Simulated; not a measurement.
The system is LaSb.

```
La Sb
1.0
     0.00000    3.24500    3.24500
     3.24500    0.00000    3.24500
     3.24500    3.24500    0.00000
La Sb
1 1
Direct
  0.00000 0.00000 0.00000
  0.50000 0.50000 0.50000
```

Base run:

- Program: an electronic-structure code
- Functional: PBEsol
- Potentials or basis: all-electron PAW datasets made for the crystal
- Cutoff: 260 eV (chosen from the basis error)
- k mesh: 6 × 6 × 6
- Occupations: fermi-dirac, width 0.05 eV
- Spin: no spin polarisation

Its results: band gap on the k mesh none (metal or under the smearing width); pressure -0.9 GPa.

The run is repeated on the same cell with these changes: functional from PBEsol to PBE0; cutoff from 260 eV (chosen from the basis error) to 290 eV (chosen from the basis error). What comes out?

Band gap on the k mesh none (metal or under the smearing width); pressure 1.3 GPa.

Caveats: the k mesh is thin for a metal, which can move the energy by tens of meV per atom; the program warned that the printed levels may be off, so bands, gaps and densities of states are rough (some runs).

Wall time of the runs with 2 atoms in the input: PBEsol single point, 5.5 s; PBE0 single point, 5.6 min. They ran on 2 threads of AMD EPYC 7R43 (Zen 3). The times give a sense of scale, and aren't a controlled comparison. The hosts were shared with other jobs. The program was a development build.
